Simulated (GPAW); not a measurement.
The system is HgF2.

```
Hg F
1.0
     0.00000    2.77000    2.77000
     2.77000    0.00000    2.77000
     2.77000    2.77000    0.00000
Hg F
1 2
Cartesian
  0.0000 0.0000 0.0000
  4.1550 4.1550 4.1550
  1.3850 1.3850 1.3850
```

Base run:

- Program: GPAW 26.7.0
- Functional: PBEsol
- Potentials or basis: PAW data sets generated in the run's folder for this functional
- Cutoff: 800 eV
- Basis: pw
- k mesh: 8 × 8 × 8
- Occupations: fermi-dirac, width 0.05 eV
- Spin: no spin polarisation

Its results: band gap on the k mesh 0.95 eV, direct; pressure -1.0 GPa.

Question: After a change of settings the same cell gave: band gap on the k mesh 1.68 eV, direct; pressure -0.2 GPa. Which change was it?
A. functional from PBEsol to r2SCAN; potentials or basis from PAW data sets generated in the run's folder for this functional to GPAW PAW data sets (gpaw-data 1.2.1)
B. spin from no spin polarisation to spin-orbit coupling, no magnetisation
C. functional from PBEsol to LDA; potentials or basis from PAW data sets generated in the run's folder for this functional to the program's PAW data sets (release 1.2.1) made for this functional

Answer: A.

Caveats: spin-orbit coupling is left out, which moves the levels of the heavy elements; the PAW data sets were made with another functional, which shifts forces and pressure a little (some runs).

Not every run made on this cell is shown here.

Wall-clock times with 3 atoms in the input: PBEsol single point, 49 s; LDA band structure, 66 s; PBEsol band structure, 2.5 min; r2SCAN band structure, 3.3 min. They ran on one thread of various AMD EPYC, Arm Neoverse and Intel Xeon processors. The times give a sense of scale, and aren't a controlled comparison. The hosts were shared with other jobs.
